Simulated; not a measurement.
# GdCd (Pm-3m): couplings from the magnetic force theorem

Geometry: a structure from the Materials Project, repeated to hold the magnetic orders; nothing is relaxed.

Functional, mesh and filling: PBE, 6×8×6 k mesh, Fermi–Dirac smearing of 0.05 eV. PAW means the program on its default frozen-core files. Site moments are integrated in spheres about the atoms.

The run was typed so:

```yaml
crystal:
  lattice:
    - [0.0, 3.75958674, 3.75958674]
    - [3.75958674, 0.0, 0.0]
    - [0.0, 3.75958674, -3.75958674]
  atoms:
    - { symbol: Gd, position: [0.5, 0.5, 0.0], spin: 7.1 }
    - { symbol: Gd, position: [0.0, 0.5, 0.5], spin: -7.1 }
    - { symbol: Cd, position: [0.0, 0.0, 0.0] }
    - { symbol: Cd, position: [0.5, 0.0, 0.5] }
magnetization:
  spin_polarized: true
kpoints:
  mp_grid: { grid: [6, 8, 6] }
scf:
  occupations: { method: fermi_dirac, width: 0.05 }
  lower_state_search: "off"
hamiltonian:
  xc: pbe
  pseudopotentials: { kind: paw }
output:
  eigenvalues: false
  eigenstates:
    nscf_kmesh: { grid: [6, 8, 6] }
    top_band: c69
    exchange_couplings: { magnetic: [{ species: Gd }] }
```

Command: `dft run input.yaml --threads 2 --pin off --max-ram 6144MiB --backend cpu --events-out ev --progress --plain --runs-dir out`

Site moments (μB): Gd1 7.08, Gd2 -7.08, Cd3 0.00, Cd4 0.00. Cell moment 0.00 μB.

Couplings come from the force theorem (directions of the magnetic atoms constrained, all else relaxed) on a 6×8×6 mesh, with E = −Σ J e_i·e_j over ordered pairs of unit vectors, so positive J favours parallel moments.

| pair | count | J PAW (meV) |
| --- | --- | --- |
| Gd1–Gd at 3.76 Å, set 1 | 2 | +11.88 |
| Gd1–Gd at 3.76 Å, set 2 | 4 | +10.13 |
| Gd1–Gd at 5.32 Å, set 1 | 4 | +1.37 |
| Gd1–Gd at 5.32 Å, set 2 | 8 | +2.35 |
| Gd1–Gd at 6.51 Å | 8 | +0.27 |
| Gd1–Gd at 7.52 Å, set 1 | 4 | +0.53 |
| Gd1–Gd at 7.52 Å, set 2 | 2 | +0.84 |
| Gd1–Gd at 8.41 Å, set 1 | 8 | +0.85 |
| Gd1–Gd at 8.41 Å, set 2 | 8 | +0.34 |
| Gd1–Gd at 8.41 Å, set 3 | 8 | +0.88 |
| Gd1–Gd at 9.21 Å, set 1 | 8 | +0.55 |
| Gd1–Gd at 9.21 Å, set 2 | 16 | +0.44 |

Pairs at one distance with different couplings are listed as sets.

The program reports that this state isn't the lowest of its own couplings.

The couplings come from one mesh, and their convergence in k wasn't tested.

Without U a semilocal functional puts the f levels too near the Fermi level, which can change moments and the order of magnetic states; site and cell moments are spin moments. The runs typed with the search for lower states off end where their start leads. Spin–orbit coupling is left out although heavy atoms are present. With open f shells a run can end in a state that isn't the lowest. The magnetic state is the one that this cell and start allow. It needn't be the compound's measured order, which may need a larger cell or be absent.

Run time: the run behind this (4 atoms in its input) took 4.8 min (wall time) on 2 threads of Intel Xeon Platinum 8375C (Ice Lake), with a peak memory of 1.8 GiB. The host was shared, so the time is rough. The program was a development build.
